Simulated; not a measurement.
Crystal: LaP2Ru2.

```
CELL_PARAMETERS angstrom
-2.01271 2.01271 5.47562
2.01271 -2.01271 5.47562
2.01271 2.01271 -5.47562
ATOMIC_POSITIONS crystal
La 0.00000 0.00000 0.00000
Ru 0.25000 0.75000 0.50000
Ru 0.75000 0.25000 0.50000
P 0.35491 0.35491 0.00000
P 0.64509 0.64509 0.00000
```

The cell is a database's computed one.

| Property | Result |
| --- | --- |
| Program | unnamed code |
| Task | relaxation of cell and atoms |
| Functional | PBEsol |
| Potentials or basis | built-in PAW |
| Cutoff | 420 eV (not typed: the program's choice for these potentials) |
| k mesh | 9 × 9 × 9 |
| Occupations | fermi-dirac, width 0.05 eV |
| Spin | no spin polarisation |

At the start: volume 17.75 Å³/atom.

How do energy, volume and symmetry change on relaxing?

It ends after 7 steps and the volume is 17.07 Å³/atom (-3.8 %); space group I4/mmm (No. 139, to 0.05 Å).

The path:
| step | energy change (eV) | largest force (eV/Å) | volume (Å³) |
| --- | --- | --- | --- |
| 1 | 0.0000 | 0.1464 | 88.73 |
| 2 | -0.0118 | 0.1839 | 83.16 |
| 3 | -0.0434 | 0.0096 | 85.53 |
| 4 | -0.0436 | 0.0689 | 85.35 |
| 5 | -0.0439 | 0.0277 | 85.38 |
| 6 | -0.0440 | 0.0000 | 85.35 |
| 7 | -0.0434 | 0.0001 | 85.35 |

Final structure:
```xyz
5
Lattice="-2.0067 2.0067 5.2990 2.0067 -2.0067 5.2990 2.0067 2.0067 -5.2990" Properties=species:S:1:pos:R:3 pbc="T T T"
La    0.0000    0.0000    0.0000
Ru    2.0067    0.0000    2.6495
Ru    0.0000    2.0067    2.6495
P     0.0000    0.0000    3.8073
P     0.0000    0.0000    6.7908
```

Caveat: the plane-wave basis is chosen anew once the cell has moved, so the energies of steps on either side of that aren't comparable; the PAW data sets come from PBE, with cores solved anew for the run's functional, which leaves a small shift of forces and pressure.

A run of the PBEsol cell relaxation behind this (5 atoms in its input) needed 87 s on one thread of Intel Xeon at 2.3 GHz, with a peak memory of 0.57 GiB. Command: `dft run input.yaml --threads 1 --pin off --max-ram 3584MiB --backend cpu --events-out ev --progress --plain --runs-dir out`. The host was shared, and the program was a development build.
